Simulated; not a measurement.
Runs of the program on Sn. It takes space group Fd-3m (No. 227, cubic). The conventional cell has a = 6.467 Å, b = 6.467 Å, c = 6.467 Å, α = 90.00°, β = 90.00°, γ = 90.00°. Around Sn (site symmetry -43m) lie 4 Sn at 2.80 Å. This isn't the form of Sn at room conditions, which is tetragonal (white tin).

| task | level | cell | k mesh | smearing | atoms under strain | gap on the mesh (eV) | pressure (GPa) | relaxed volume (Å³/atom) |
| --- | --- | --- | --- | --- | --- | --- | --- | --- |
| single point | PBE | as given | 7 × 7 × 7 | gaussian 0.018 eV | - | none | 3.8 | - |
| elastic constants | PBEsol | as given | 5 × 5 × 5 | fermi-dirac 0.05 eV | relaxed | none | 1.8 | - |
| single point | PBE | as given | 7 × 7 × 7 | gaussian 0.019 eV | - | none | 3.8 | - |
| single point | PBE | as given | 7 × 7 × 7 | gaussian 0.02 eV | - | none | 3.8 | - |
| relaxation of cell and atoms | BLYP | relaxed | 7 × 7 × 7 | fermi-dirac 0.05 eV | - | - | 0.0 | 39.62 |
| relaxation of cell and atoms | RPBE+D4 | relaxed | 7 × 7 × 7 | fermi-dirac 0.05 eV | - | - | 0.0 | 35.32 |
| single point | PBE | as given | 7 × 7 × 7 | gaussian 0.016 eV | - | none | 3.8 | - |
| relaxation of cell and atoms | PBEsol+D4 | relaxed | 7 × 7 × 7 | fermi-dirac 0.05 eV | - | - | 0.0 | (a) |

Alike in all rows: potentials or basis built-in PAW; no spin polarisation; cutoff (eV) 420.

Q: Fill in the values left out.

A: (a) 34.30.

Caveats: the PAW data sets come from PBE, with cores solved anew for the run's functional, which leaves a small shift of forces and pressure (some runs); the plane-wave basis is chosen anew once the cell has moved, so the energies of steps on either side of that aren't comparable (some runs); elastic constants of metals need much finer meshes, so these are rough (some runs); the volume moved by over 15 % (some runs); the volume moved by +17 % from the deposited cell, more than functionals usually miss (some runs).

A k mesh can miss the band edges, and the runs leave out spin-orbit coupling on Sn.

A gap of «none» marks a metal or a gap under the smearing width.

Wall time of the runs with 2 atoms in the input: PBE single point (4 runs), 2.3 to 4.1 s each; RPBE+D4 cell relaxation, 8 s; PBEsol+D4 cell relaxation, 8.2 s; BLYP cell relaxation, 11 s; PBEsol elastic-constant run, 25 s. They ran on 2 threads of Intel Xeon at 2.5 GHz (Skylake/Cascade Lake). Launch command: `dft run input.yaml --threads 2 --pin off --max-ram 5632MiB --backend cpu --events-out ev --progress --plain --runs-dir out`. This isn't a like-for-like benchmark. The hosts were shared, and the program was a development build.
